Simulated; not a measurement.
Na2Se: input, output and frames of a trajectory

Method: DFT PBE, scalar-relativistic, plane waves, PAW. Cutoff 420 eV, shifted (0.5, 0.5, 0.0 steps) 2×2×1 k-points, Fermi–Dirac smearing of 0.22 eV. The mesh is coarse. No spin polarisation.

18 atoms, starting at 1.10 times the perfect crystal's volume (space group Fm-3m, the cell as given, not relaxed at this level); Langevin thermostat at 2600 K (friction 0.005 fs⁻¹), fixed cell; 30 steps of 12 fs. The run is short and not equilibrated. The time step is too long for these atoms, so the motion is inaccurate.

The run converged.

Command:
```bash
dft run input.yaml --threads 4 --pin off --max-ram 5120MiB --backend cpu --events-out ev --progress --plain --runs-dir out
```

Input:
```yaml
crystal:
  lattice:
    - [-7.0287953061, -3.5143976531, -3.5143976531]
    - [-3.5143976531, -7.0287953061, 3.5143976531]
    - [-7.0287953061, 3.5143976531, 3.5143976531]
  atoms:
    - { symbol: Na, position: [0.2916666667, 0.6666666667, 0.125] }
    - { symbol: Na, position: [0.9583333333, 0.3333333333, 0.125] }
    - { symbol: Na, position: [0.625, 0.0, 0.125] }
    - { symbol: Na, position: [0.4583333333, 0.3333333333, 0.625] }
    - { symbol: Na, position: [0.125, 1.0, 0.625] }
    - { symbol: Na, position: [0.7916666667, 0.6666666667, 0.625] }
    - { symbol: Na, position: [0.5416666667, 0.6666666667, 0.375] }
    - { symbol: Na, position: [0.2083333333, 0.3333333333, 0.375] }
    - { symbol: Na, position: [0.875, 0.0, 0.375] }
    - { symbol: Na, position: [0.7083333333, 0.3333333333, 0.875] }
    - { symbol: Na, position: [0.375, 0.0, 0.875] }
    - { symbol: Na, position: [0.0416666667, 0.6666666667, 0.875] }
    - { symbol: Se, position: [0.6666666667, 0.6666666667, 0.0] }
    - { symbol: Se, position: [0.3333333333, 0.3333333333, 0.0] }
    - { symbol: Se, position: [0.0, 0.0, 0.0] }
    - { symbol: Se, position: [0.8333333333, 0.3333333333, 0.5] }
    - { symbol: Se, position: [0.5, 1.0, 0.5] }
    - { symbol: Se, position: [0.1666666667, 0.6666666667, 0.5] }
basis:
  ecutwfc: 420
kpoints:
  mp_grid: { grid: [2, 2, 1], shift: [0.5, 0.5, 0.0] }
hamiltonian:
  xc: pbe
scf:
  occupations: { method: fermi_dirac, width: 0.2241 }
  lower_state_search: "off"
  convergence: { dr2_threshold: 1.0e-07 }
output:
  forces: true
  stress: true
md:
  timestep: 12.0
  n_steps: 30
  ensemble: nvt_langevin
  temperature: 2600.0
  initial_velocities: maxwell_boltzmann
  seed: 21478
  friction: 0.005
```

Output (its end):
```
...
SCF converged after 9 iterations
Free energy (F): -50666.164189 eV
Harris-Foulkes:  -50666.164189 eV  (|F-HF|=3.37e-8)
Internal energy: -50666.065126 eV  (E = F + TS)
E sigma→0 (E₀):  -50666.114658 eV
Entropy (-TS):   -0.099063 eV (-5.503 meV/atom)
Fermi energy:    3.583188 eV
--- Per-component energies (eV) ---
  E_band       = -5293.446537
  E_kinetic    = 2171.519026
  E_local      = -34554.518330  (includes V_loc(G=0)·N_el)
  E_nonlocal   = -2194.144616
  E_hartree    = 14821.042378
  E_xc         = -1100.517942
  E_vxc        = -1199.997129  (∫ρ·V_xc dr)
  E_paw        = -14623.072257  (= ΣΔE_a)
  E_vpaw       = 841.612516  (= ΣTr[D̂ρ^β])
  E_aug_tail   = -0.003931  (compensation charges beyond the density's cutoff)
  E_ewald      = -15186.369454
  E_smearing   = -0.099063  (= −TS)
  E_closure    = -0.000000  (closes the sum)
  Σ components = -50666.164189   (vs F -50666.164189, Δ=0.00e0)
--- Forces (eV/Å), atoms counted from 1 ---
  atom   1  Na     0.98636578     0.59209663     1.24364511
  atom   2  Na     0.59307589     0.62493785     0.04295229
  atom   3  Na     0.41223470    -0.57335945    -1.01069410
  atom   4  Na     0.99679998    -0.51432686    -0.52147814
  atom   5  Na    -0.61269820     0.38866105    -0.57680403
  atom   6  Na    -1.10613317    -0.74775612     0.61559708
  atom   7  Na     0.80717374     0.57082109    -0.11727992
  atom   8  Na    -0.70883126     0.58102236     0.79267030
  atom   9  Na     0.46649038    -0.85409354     0.13821229
  atom  10  Na    -1.42311209    -1.34854188    -1.23899816
  atom  11  Na     0.05618992     0.23066613     0.01342881
  atom  12  Na    -0.32807073     0.22655986     0.51236807
  atom  13  Se    -1.17423323    -0.71193943    -0.84506330
  atom  14  Se     0.81305678     1.01479332     0.73313528
  atom  15  Se     0.21433937     0.52009304     0.32630716
  atom  16  Se     0.93646001    -0.51120536     0.10504706
  atom  17  Se    -0.48802167     0.03806255     1.27770731
  atom  18  Se    -0.44110573     0.47352390    -1.49079662
  max |Σ_I F_I| component: 4.35e-5 eV/Å
--- Stress (GPa, compression-positive) ---
        1.941279       0.060041       0.512258
        0.060040       2.299293       0.630669
        0.512258       0.630669       1.566083
  P = ⅓ Tr σ = 1.9356 GPa (19.356 kbar)
--- MD trajectory: 30 steps, t = 0.0 → 360.0 fs ---
  final state: T = 2477.1 K   F+E_penalty+E_count = -50666.16418903 eV   E_kin = 5.763451 eV
```

Frames along the run (Å, eV/Å; dE is the potential energy from the first frame):

```xyz
18
Lattice="-7.029 -3.514 -3.514 -3.514 -7.029 3.514 -7.029 3.514 3.514" Properties=species:S:1:pos:R:3:forces:R:3 pbc="T T T" time_fs=0.00 dE_eV=0.0000 T_K=2456
Na   -5.272   -5.272    1.757   -0.007    0.004    0.005
Na   -8.786   -5.272   -1.757   -0.007    0.004    0.005
Na   -5.272   -1.757   -1.757   -0.007    0.004    0.005
Na   -8.786   -1.757    1.757   -0.007    0.004    0.005
Na   -8.786   -5.272    5.272   -0.007    0.004    0.005
Na  -12.300   -5.272    1.757   -0.007    0.004    0.005
Na   -8.786   -5.272    1.757    0.007   -0.004   -0.005
Na   -5.272   -1.757    1.757    0.007   -0.004   -0.005
Na   -8.786   -1.757   -1.757    0.007   -0.004   -0.005
Na  -12.300   -1.757    1.757    0.007   -0.004   -0.005
Na   -8.786    1.757    1.757    0.007   -0.004   -0.005
Na   -8.786   -1.757    5.272    0.007   -0.004   -0.005
Se   -7.029   -7.029    0.000    0.000    0.000    0.000
Se   -3.514   -3.514    0.000    0.000    0.000    0.000
Se    0.000    0.000    0.000    0.000    0.000    0.000
Se  -10.543   -3.514    0.000    0.000    0.000    0.000
Se  -10.543   -7.029    3.514    0.000    0.000    0.000
Se   -7.029   -3.514    3.514    0.000    0.000    0.000
18
Lattice="-7.029 -3.514 -3.514 -3.514 -7.029 3.514 -7.029 3.514 3.514" Properties=species:S:1:pos:R:3:forces:R:3 pbc="T T T" time_fs=36.00 dE_eV=2.9366 T_K=1041
Na   -5.131   -4.538    1.789   -0.365   -1.112    0.765
Na   -8.226   -5.134   -1.136   -0.525    0.387   -1.136
Na   -5.288   -1.762   -1.722    0.352   -0.254    0.056
Na   -9.368   -1.742    1.327    0.741    0.675    0.908
Na   -8.970   -5.706    5.294    0.402    0.839    0.181
Na  -12.336   -5.665    1.744   -0.316    0.423   -0.571
Na   -8.950   -5.582    1.420    0.094    0.204    0.818
Na   -5.231   -1.598    1.523   -0.023   -0.156    0.299
Na   -8.455   -1.775   -1.582   -0.606   -0.308   -0.723
Na  -12.273   -1.922    2.059    0.164    0.128   -0.274
Na   -8.556    2.125    1.195    0.444   -0.128    1.148
Na   -8.709   -1.802    5.664   -0.006   -0.125   -1.054
Se   -6.904   -7.281   -0.123   -0.577    0.713    0.142
Se   -3.573   -3.482    0.105    0.547    0.365   -1.009
Se    0.070    0.215   -0.047   -0.290   -0.750    0.596
Se  -10.709   -3.590    0.084    0.069   -0.597   -0.413
Se  -10.615   -6.949    3.436    0.336   -0.486    0.175
Se   -6.983   -3.709    3.556   -0.442    0.180    0.093
18
Lattice="-7.029 -3.514 -3.514 -3.514 -7.029 3.514 -7.029 3.514 3.514" Properties=species:S:1:pos:R:3:forces:R:3 pbc="T T T" time_fs=60.00 dE_eV=3.2092 T_K=932
Na   -5.053   -4.454    1.973   -0.066   -0.871    0.317
Na   -8.028   -5.072   -1.140   -0.559    0.316   -0.859
Na   -5.019   -1.673   -1.697    0.065   -0.334    0.068
Na   -9.379   -1.479    1.306    0.387    0.135    0.524
Na   -9.056   -5.772    5.460    0.305    0.966    0.023
Na  -12.424   -5.842    1.521    0.012    0.673    0.067
Na   -9.079   -5.597    1.462    0.188    0.306    0.598
Na   -5.194   -1.520    1.479    0.044   -0.355    0.055
Na   -8.426   -1.838   -1.513   -0.484   -0.360   -0.737
Na  -12.190   -1.981    1.981    0.106    0.077   -0.026
Na   -8.414    2.267    1.219    0.311   -0.008    0.765
Na   -8.629   -1.838    5.802   -0.061   -0.191   -1.493
Se   -6.867   -7.340   -0.181   -0.136    0.936    0.326
Se   -3.542   -3.499    0.024    0.121    0.204   -0.456
Se    0.152    0.256   -0.050   -0.631   -0.940    0.932
Se  -10.807   -3.668    0.043    0.704   -0.160    0.057
Se  -10.631   -6.963    3.485    0.153   -0.354   -0.019
Se   -7.102   -3.835    3.625   -0.460   -0.040   -0.141
18
Lattice="-7.029 -3.514 -3.514 -3.514 -7.029 3.514 -7.029 3.514 3.514" Properties=species:S:1:pos:R:3:forces:R:3 pbc="T T T" time_fs=96.00 dE_eV=3.1337 T_K=1158
Na   -4.855   -4.422    2.389    0.022   -0.580   -0.488
Na   -7.967   -4.744   -1.321   -0.437   -0.652    0.079
Na   -4.630   -1.499   -1.703   -0.267   -0.143   -0.209
Na   -9.176   -1.230    1.321    0.214   -0.155    0.224
Na   -8.865   -5.587    5.682    0.022    0.357   -0.404
Na  -12.527   -5.807    1.187   -0.168    0.398    0.723
Na   -9.292   -5.503    1.784    0.650    0.619   -0.187
Na   -5.047   -1.609    1.394   -0.080    0.156   -0.166
Na   -8.372   -1.942   -1.677   -0.555    0.431    0.129
Na  -12.037   -2.028    1.912   -0.086    0.153    0.394
Na   -8.215    2.437    1.846   -0.894   -0.505   -0.903
Na   -8.515   -1.935    5.496   -0.240   -0.040   -0.577
Se   -6.855   -7.194   -0.319    0.032    0.205    0.548
Se   -3.470   -3.479   -0.124   -0.069   -0.034    0.472
Se    0.176    0.231    0.069    0.624    0.091    0.610
Se  -10.927   -3.811    0.134    1.074    0.024   -0.430
Se  -10.569   -6.980    3.515   -0.256   -0.582    0.302
Se   -7.371   -4.098    3.684    0.413    0.257   -0.116
18
Lattice="-7.029 -3.514 -3.514 -3.514 -7.029 3.514 -7.029 3.514 3.514" Properties=species:S:1:pos:R:3:forces:R:3 pbc="T T T" time_fs=132.00 dE_eV=4.0725 T_K=1105
Na   -4.614   -4.658    2.468   -0.098    0.099   -0.731
Na   -8.091   -5.025   -1.328   -0.599    0.203   -0.123
Na   -4.429   -1.335   -1.724   -0.807   -0.178   -0.446
Na   -9.051   -1.311    1.600    0.549   -0.491   -0.525
Na   -8.696   -5.318    5.600   -0.559   -0.669    0.974
Na  -12.758   -5.828    1.057    0.831    0.502    0.462
Na   -9.264   -5.215    2.115   -0.769   -0.365   -0.881
Na   -4.960   -1.566    1.126   -0.105    0.200    0.457
Na   -8.442   -1.915   -1.831   -0.834    0.390    1.048
Na  -11.928   -2.027    2.192   -0.088   -0.032   -0.220
Na   -8.484    2.382    2.149   -0.061   -0.361   -0.491
Na   -8.227   -2.130    5.080   -1.089    0.581    0.515
Se   -6.844   -7.119   -0.363    0.123   -0.806    0.474
Se   -3.430   -3.457   -0.231    0.074    0.331    1.077
Se    0.249    0.332    0.267    0.853   -0.786   -0.586
Se  -10.799   -3.876    0.246    0.266    0.340   -0.905
Se  -10.632   -7.117    3.518   -0.048   -0.131    0.071
Se   -7.527   -4.327    3.611    2.360    1.174   -0.171
18
Lattice="-7.029 -3.514 -3.514 -3.514 -7.029 3.514 -7.029 3.514 3.514" Properties=species:S:1:pos:R:3:forces:R:3 pbc="T T T" time_fs=168.00 dE_eV=3.7057 T_K=1433
Na   -4.281   -5.026    2.156   -0.682    0.761   -0.365
Na   -8.309   -5.398   -1.444   -0.616    0.547   -0.207
Na   -4.632   -1.188   -1.854   -0.888   -0.818    0.004
Na   -8.761   -1.718    1.756    0.236   -0.353   -0.462
Na   -8.848   -5.178    5.928    0.266   -0.465   -0.038
Na  -12.666   -5.813    1.163    0.541    0.437    0.365
Na   -9.306   -5.550    2.243    0.348    1.100   -0.858
Na   -5.184   -1.386    1.032    0.693   -0.500    0.769
Na   -8.770   -1.819   -1.778   -0.042   -0.479    0.194
Na  -11.873   -2.090    2.428    0.012    0.033   -0.498
Na   -8.829    2.217    2.167    0.553    0.009   -0.425
Na   -8.483   -2.155    4.957   -0.166    0.445    0.388
Se   -6.864   -7.256   -0.369    0.669   -0.502    0.159
Se   -3.178   -3.443   -0.275   -0.284    0.071    0.965
Se    0.517    0.423    0.271   -0.406   -0.774    0.214
Se  -10.569   -3.982    0.257   -0.089    0.560   -0.728
Se  -10.691   -7.233    3.386   -0.952   -0.490    0.535
Se   -7.391   -4.277    3.571    0.807    0.420   -0.013
18
Lattice="-7.029 -3.514 -3.514 -3.514 -7.029 3.514 -7.029 3.514 3.514" Properties=species:S:1:pos:R:3:forces:R:3 pbc="T T T" time_fs=192.00 dE_eV=3.7308 T_K=1780
Na   -4.258   -5.183    1.772   -0.959    0.384    0.668
Na   -8.534   -5.428   -1.567    0.189   -0.081    0.168
Na   -4.963   -1.207   -1.930   -0.316   -0.416    0.044
Na   -8.550   -2.141    1.782    0.166    0.069   -0.276
Na   -8.875   -5.223    6.239    0.533   -0.652   -0.535
Na  -12.435   -5.754    1.236   -0.099    0.084    0.317
Na   -9.324   -5.538    2.207    0.652    0.805   -0.035
Na   -5.133   -1.376    1.114    0.341   -0.258    0.433
Na   -8.914   -1.834   -1.687    0.064   -0.622   -0.085
Na  -11.708   -2.212    2.458   -0.284    0.002   -0.598
Na   -8.992    2.037    2.097    0.735    0.474   -0.898
Na   -8.741   -2.083    5.025    1.059    0.133    0.025
Se   -6.805   -7.487   -0.375    0.454    0.530    0.076
Se   -3.043   -3.382   -0.132   -0.653   -0.990    0.757
Se    0.674    0.412    0.294   -1.442   -0.424    0.063
Se  -10.424   -4.090    0.193   -0.249    0.973   -0.667
Se  -10.795   -7.318    3.293   -0.044   -0.293    0.869
Se   -7.237   -4.191    3.628   -0.147    0.281   -0.326
18
Lattice="-7.029 -3.514 -3.514 -3.514 -7.029 3.514 -7.029 3.514 3.514" Properties=species:S:1:pos:R:3:forces:R:3 pbc="T T T" time_fs=228.00 dE_eV=4.6941 T_K=1524
Na   -4.657   -5.229    1.408   -0.719    0.122    1.504
Na   -8.749   -5.260   -1.755    0.950   -0.193    0.124
Na   -5.206   -1.170   -1.976    0.060    0.007    0.066
Na   -8.202   -2.572    1.996   -0.449    1.410   -1.269
Na   -8.734   -5.258    6.525    0.268   -0.390   -0.399
Na  -12.112   -5.732    1.150   -0.467   -0.387    0.391
Na   -9.301   -5.164    2.358    0.120   -0.524    0.427
Na   -5.014   -1.346    1.384   -0.220   -0.300   -0.281
Na   -9.171   -2.050   -1.515    0.260   -0.182   -0.464
Na  -11.609   -2.501    2.517   -0.075    0.149   -0.927
Na   -8.956    1.809    1.630    0.482   -0.756    0.321
Na   -8.674   -2.032    5.222    0.379    0.001   -0.081
Se   -6.648   -7.800   -0.481    0.026    1.353    0.151
Se   -3.035   -3.477    0.204   -0.370   -0.225   -0.676
Se    0.599    0.351    0.375   -1.510   -0.649   -0.280
Se  -10.390   -4.045    0.053    0.004    0.983    0.113
Se  -11.042   -7.426    3.183    1.363    0.483    1.146
Se   -6.926   -3.973    3.601   -0.103   -0.902    0.133
18
Lattice="-7.029 -3.514 -3.514 -3.514 -7.029 3.514 -7.029 3.514 3.514" Properties=species:S:1:pos:R:3:forces:R:3 pbc="T T T" time_fs=264.00 dE_eV=4.6585 T_K=1756
Na   -5.179   -5.354    1.404   -0.072    0.087    0.712
Na   -8.533   -5.007   -2.106   -0.144   -0.972    0.456
Na   -5.317   -1.296   -1.997    0.089   -0.217   -0.040
Na   -7.944   -2.420    1.847   -0.621    0.392   -0.315
Na   -8.679   -5.301    6.617   -0.150    0.201   -0.284
Na  -11.968   -5.867    1.094    0.311    0.488    0.272
Na   -9.021   -5.276    2.639   -0.122   -0.097   -0.007
Na   -5.242   -1.473    1.524    0.489   -0.210   -0.215
Na   -9.047   -2.291   -1.664    0.389    0.333   -0.340
Na  -11.416   -2.625    2.345   -0.040    0.362    0.075
Na   -8.705    1.389    1.254   -0.207   -0.069    0.949
Na   -8.427   -2.241    5.533   -0.717   -0.181   -0.670
Se   -6.535   -7.862   -0.594    0.321    1.734    0.748
Se   -3.086   -3.593    0.492   -0.419   -0.254   -0.646
Se    0.236    0.189    0.396    0.019   -0.113   -0.673
Se  -10.429   -3.745    0.058    0.359   -0.702    0.234
Se  -11.183   -7.430    3.177    1.966   -0.342    0.798
Se   -6.638   -4.013    3.675   -1.452   -0.440   -1.053
18
Lattice="-7.029 -3.514 -3.514 -3.514 -7.029 3.514 -7.029 3.514 3.514" Properties=species:S:1:pos:R:3:forces:R:3 pbc="T T T" time_fs=300.00 dE_eV=5.3045 T_K=2140
Na   -5.648   -5.444    1.703    0.791   -0.541   -0.577
Na   -8.561   -5.400   -2.115   -0.077   -0.572    0.764
Na   -5.501   -1.733   -2.217    0.460    0.766    1.075
Na   -8.346   -2.073    1.513   -0.775   -0.779    1.198
Na   -8.912   -5.268    6.616    0.950   -1.395   -0.603
Na  -11.622   -5.864    1.156   -0.273    0.251    0.210
Na   -8.637   -5.641    2.682   -0.317    0.073    0.074
Na   -5.444   -2.159    1.652    0.534    0.076   -0.216
Na   -8.751   -2.444   -1.825   -0.819    0.471    0.602
Na  -11.561   -2.598    2.355    0.405    0.741    0.429
Na   -8.621    1.218    1.437   -0.374    0.285    0.314
Na   -8.542   -2.548    5.951    0.708    0.694   -1.680
Se   -6.416   -7.729   -0.478   -1.038    0.061    0.877
Se   -3.165   -3.800    0.543   -0.561   -0.450   -0.644
Se    0.030   -0.064    0.330   -0.433   -0.364   -0.828
Se  -10.371   -3.521    0.170    0.221   -0.792   -0.365
Se  -11.065   -7.587    3.231    2.066    0.709   -0.253
Se   -6.506   -4.102    3.749   -1.469    0.766   -0.376
18
Lattice="-7.029 -3.514 -3.514 -3.514 -7.029 3.514 -7.029 3.514 3.514" Properties=species:S:1:pos:R:3:forces:R:3 pbc="T T T" time_fs=324.00 dE_eV=4.3117 T_K=2532
Na   -5.794   -5.676    1.731    0.876   -0.454   -0.277
Na   -8.790   -5.979   -1.735    0.867    0.632    0.496
Na   -5.517   -2.019   -1.967    0.405    0.062    0.455
Na   -8.882   -2.179    1.593    1.654    0.989    1.226
Na   -8.827   -5.479    6.500    0.081   -0.446   -0.592
Na  -11.338   -5.667    1.270   -0.835   -0.343    0.309
Na   -8.500   -5.972    2.698   -0.200    0.108    0.281
Na   -5.466   -2.599    1.651   -0.029    0.414   -0.184
Na   -8.645   -2.418   -1.842   -0.677    0.134    0.481
Na  -11.463   -2.366    2.435   -0.763   -0.219    0.075
Na   -8.723    1.109    1.601    0.037    0.128    0.136
Na   -8.470   -2.505    5.797    0.181    0.230   -0.841
Se   -6.409   -7.704   -0.255   -0.831    0.213    0.383
Se   -3.311   -3.981    0.418   -0.245   -0.235   -0.618
Se   -0.059   -0.290    0.265    0.127   -0.718   -0.792
Se  -10.304   -3.450    0.162   -0.622   -1.781   -1.051
Se  -10.851   -7.695    3.225    1.154    0.507    0.818
Se   -6.516   -4.146    3.791   -1.180    0.779   -0.305
18
Lattice="-7.029 -3.514 -3.514 -3.514 -7.029 3.514 -7.029 3.514 3.514" Properties=species:S:1:pos:R:3:forces:R:3 pbc="T T T" time_fs=360.00 dE_eV=4.4166 T_K=2477
Na   -5.671   -6.007    1.704    0.986    0.592    1.244
Na   -9.059   -6.537   -1.168    0.593    0.625    0.043
Na   -5.468   -2.495   -1.443    0.412   -0.573   -1.011
Na   -8.958   -1.863    1.969    0.997   -0.514   -0.521
Na   -8.672   -5.859    6.086   -0.613    0.389   -0.577
Na  -11.173   -5.464    1.559   -1.106   -0.748    0.616
Na   -8.442   -6.239    2.628    0.807    0.571   -0.117
Na   -5.361   -2.833    1.435   -0.709    0.581    0.793
Na   -8.743   -2.164   -1.685    0.466   -0.854    0.138
Na  -11.639   -2.289    2.479   -1.423   -1.349   -1.239
Na   -8.630    1.090    1.784    0.056    0.231    0.013
Na   -8.116   -2.511    5.265   -0.328    0.227    0.512
Se   -6.489   -7.705    0.074   -1.174   -0.712   -0.845
Se   -3.433   -4.109    0.232    0.813    1.015    0.733
Se   -0.159   -0.799    0.053    0.214    0.520    0.326
Se  -10.277   -3.524    0.218    0.936   -0.511    0.105
Se  -10.449   -7.700    3.231   -0.488    0.038    1.278
Se   -6.721   -4.246    3.875   -0.441    0.474   -1.491
```

Wall time of the runs with 18 atoms in the input: PBE single point, 5 s; PBE dynamics run, 3.3 min. They ran on 4 threads (processor not recorded). Each time covers all that its run computed. The program was a development build.
